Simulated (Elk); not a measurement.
**Band structure of ZrB2**

```yaml
crystal:
  lattice:
    - [3.16752, 0.00000, 0.00000]
    - [-1.58376, 2.74316, 0.00000]
    - [0.00000, 0.00000, 3.55239]
  atoms:
    - { symbol: Zr, position: [0.00000, 0.00000, 0.00000] }
    - { symbol: B, position: [0.33333, 0.66667, 0.50000] }
    - { symbol: B, position: [0.66667, 0.33333, 0.50000] }
```

Atom numbers follow the list: Zr1, B2, B3.

The cell is the one relaxed in the Materials Project (mp-1472), not relaxed further here; entries there can be hypothetical.

Level of theory: DFT, PBE, all-electron APW+lo, Dirac cores, scalar-relativistic bands (Elk 11.2.3 with local patches).

Numerical set-up: a Γ-centred 10×10×8 k mesh, Fermi–Dirac smearing of 0.0272 eV, R·Kmax = 8 on the mean sphere radius, lmax = 10, no spin polarisation; no run of a second program bears this one out, and levels, gaps and moments can depend on Elk's basis and start.

Points in fractions of the reciprocal vectors of this cell: Γ (0, 0, 0), M (0.5, 0, 0), K (0.333, 0.333, 0), A (0, 0, 0.5), L (0.5, 0, 0.5), H (0.333, 0.333, 0.5). The path joins them by straight lines in the order Γ–M–K–Γ–A–L–H–A–L; legs that retrace an earlier one aren't tabulated. Energies are in eV from the Fermi level.

Problem. Metal or insulator at this level of theory?

Solution. No gap opens: metallic or semimetallic.

Problem. Tabulate bands 5 to 12, counted from the lowest band of the run, along the path.

Solution. 
```tsv
k (1/Å)	point	band 5	band 6	band 7	band 8	band 9	band 10	band 11	band 12
0.00	Γ	-12.62	-2.50	-2.48	-2.48	-2.30	3.50	3.50	4.22
0.23		-12.42	-3.05	-2.51	-2.48	-2.31	3.25	3.38	3.65
0.46		-11.86	-4.32	-2.97	-2.54	-1.95	2.30	3.08	3.43
0.69		-10.99	-5.77	-3.41	-2.70	-2.01	2.57	2.74	3.34
0.92		-9.91	-7.22	-3.72	-2.87	-2.39	2.49	2.61	3.98
1.15	M	-8.84	-8.41	-3.82	-2.94	-2.57	2.34	2.40	5.07
1.37		-8.64	-8.33	-4.21	-3.66	-1.34	0.40	3.93	4.62
1.59		-8.10	-8.08	-5.71	-3.17	-1.20	0.20	2.60	4.09
1.81	K	-7.67	-7.67	-6.80	-2.37	-2.37	1.66	1.66	3.31
2.03		-8.81	-7.07	-6.00	-3.10	-1.28	1.13	1.16	4.54
2.25		-10.05	-6.27	-4.83	-3.38	0.00	0.05	1.12	5.49
2.47		-11.10	-5.27	-3.67	-3.28	-1.00	1.49	1.53	4.33
2.69		-11.91	-4.12	-2.92	-2.82	-1.78	2.30	2.73	3.39
2.91		-12.44	-3.00	-2.51	-2.49	-2.30	3.35	3.36	3.60
3.13	Γ	-12.62	-2.50	-2.48	-2.48	-2.30	3.50	3.50	4.22
3.35		-12.40	-3.74	-2.34	-2.34	-1.13	2.56	2.56	3.77
3.57		-11.79	-5.11	-1.91	-1.91	0.12	1.45	1.45	2.71
3.79		-11.04	-6.31	-1.28	-1.28	0.74	0.74	1.27	1.53
4.01	A	-10.63	-6.86	-0.83	-0.83	0.49	0.49	0.88	0.88
4.20		-10.60	-6.65	-1.80	-1.58	0.37	1.07	1.24	1.41
4.39		-10.51	-6.08	-3.24	-2.57	-0.60	1.65	2.12	2.24
4.59		-10.35	-5.28	-4.62	-3.39	-1.47	2.56	2.71	2.80
4.78		-10.14	-5.78	-4.51	-3.99	-1.98	3.24	3.40	3.71
4.97		-9.91	-6.60	-4.35	-4.09	-2.02	3.63	3.96	4.86
5.16	L	-9.80	-6.91	-4.47	-4.01	-1.91	3.76	4.25	5.43
5.32		-9.73	-7.05	-4.54	-3.85	-1.97	3.80	4.57	5.50
5.49		-9.51	-7.46	-4.69	-3.43	-2.15	3.91	5.28	5.74
5.65		-9.14	-8.02	-4.80	-2.91	-2.37	4.05	5.80	6.13
5.82	H	-8.62	-8.62	-4.85	-2.56	-2.56	4.13	6.10	6.10
6.04		-9.34	-7.71	-4.76	-2.79	-2.65	3.91	5.55	5.85
6.26		-9.87	-6.56	-4.45	-3.68	-2.43	3.31	4.68	4.79
6.48		-10.24	-5.19	-4.80	-3.85	-1.84	2.59	3.49	3.71
6.70		-10.47	-5.84	-3.63	-2.94	-0.90	1.82	2.46	2.67
6.92		-10.59	-6.59	-1.99	-1.77	0.23	1.14	1.48	1.53
7.14	A	-10.63	-6.86	-0.83	-0.83	0.49	0.49	0.88	0.88
```

Run time: the Elk run behind this (3 atoms in its input) took 76 s of wall time on one thread (processor not recorded).
